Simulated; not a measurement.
## WO3 with arsenic replacing W, one structure, two calculations

Cell: a cell of WO3 (space group Pbcn) built from a Materials Project structure (computed, not necessarily an observed phase), with the ions relaxed around the defect (PBE).

```
As W O
1.0
     7.36613    0.00000    0.00000
     0.00000    7.74728    0.00000
     0.00000    0.00000    7.57580
As W O
1 7 24
Direct
  0.74824 0.77679 0.01895
  0.74954 0.26452 0.02561
  0.24910 0.22506 0.97134
  0.24994 0.78674 0.48285
  0.75669 0.22119 0.52212
  0.74961 0.72120 0.51372
  0.24861 0.72321 0.98281
  0.25724 0.28300 0.47388
  0.72781 0.74350 0.75572
  0.50457 0.72688 0.02448
  0.29424 0.23841 0.24373
  0.77555 0.74981 0.25388
  0.72346 0.00030 0.00768
  0.99357 0.76776 0.97787
  0.00295 0.22511 0.04481
  0.79159 0.24124 0.75602
  0.00107 0.79068 0.52545
  0.49976 0.29208 0.54073
  0.22687 0.49585 0.01499
  0.00147 0.21296 0.46038
  0.49771 0.27078 0.95750
  0.21117 0.50735 0.46778
  0.70559 0.25400 0.26072
  0.29165 0.01001 0.51592
  0.49672 0.71331 0.47848
  0.70990 0.99682 0.50883
  0.20283 0.26715 0.74144
  0.27057 0.99642 0.96789
  0.77141 0.49376 0.00835
  0.27054 0.72722 0.74388
  0.79035 0.49454 0.50749
  0.22970 0.78235 0.24470
```

Atom numbers follow the list; atoms alike are taken as one site, whose name carries the number of the first.

First run. Method: Kohn–Sham DFT, PBE, plane waves and PAW, scalar-relativistic, 420 eV cutoff, Γ-centred 3×3×3 k-points, Fermi–Dirac smearing 0.01 eV, cell charge -1.

```
site  atom  V_zz (10²¹ V/m²)     η
  As     1              3.79  0.21
  W2     2             -7.84  0.85
  W3     3             -21.1  0.55
  W4     4              22.6  0.80
  W5     5             11.01  0.77
  W6     6            -12.83  0.84
  W7     7             -6.43  0.91
  W8     8             14.02  0.56
 O10    10             13.52  0.06
 O12    12             14.90  0.01
 O13    13             15.58  0.01
 O14    14             13.55  0.06
 O16    16             -3.00  0.98
 O28    28              2.60  0.45
```

Second run. The same atoms and settings, except that the functional is r2SCAN and the cutoff is 500 eV.

Task: What does the second run give?

Result: 

```
site  atom    V_zz     η  change of V_zz
  As     1    4.20  0.18           +0.41
  W2     2   -7.90  0.87           -0.06
  W3     3   -21.8  0.52           -0.63
  W4     4    23.1  0.80           +0.55
  W5     5   11.49  0.70           +0.48
  W6     6  -12.93  0.95           -0.10
  W7     7    6.83  0.80               –
  W8     8   14.36  0.59           +0.34
 O10    10   13.93  0.06           +0.41
 O12    12   15.30  0.02           +0.40
 O13    13   15.90  0.01           +0.32
 O14    14   13.97  0.05           +0.42
 O16    16    3.15  0.97               –
 O28    28    2.75  0.45           +0.15
```

The largest change of V_zz along a kept axis is on W3, from -21.1 to -21.8. The whole tensor moves most on W7, by 1.11 along its most changed direction. In per cent, |V_zz| changes by +11 on As, +1 to +4 on W, +2 to +6 on O (all sites that start above 0.5, bar those whose gradient vanishes or changes sign or whose main axis turns by over 40°). On W7, O16 the largest principal value lies along another axis in the second run, so the two V_zz can't be compared directly. The table leaves out 18 of the 32 sites, with |V_zz| up to 9.78; their tensors move by 0.36 at most along any direction. The statements above cover all sites.

The defect repeats with the cell of 32 atoms, so it feels its images: sites between two images don't show the values beside a lone defect, and zeros or small values of η there can come from the images' arrangement. O and W carry a gradient in the pure host already, so the values there aren't the defect's effect alone. A uniform background compensates the cell's charge. Without spin–orbit coupling the gradients at and beside W can be off by some per cent, at some sites by more.
For the second run: The cell keeps the host's lattice, where the r2SCAN pressure is -6 GPa (in a charged cell this depends on the convention for the mean potential).

Cost: of two timed runs behind this (inputs of 32 atoms), the shorter needed 7.8 min of wall time and the longer 22 min, on one thread of Arm Neoverse V1. Launch command: `dft run input.yaml --threads 1 --pin off --max-ram 3072MiB --backend cpu --events-out ev --progress --plain --runs-dir out`. The machines were shared, and the program was a development build.
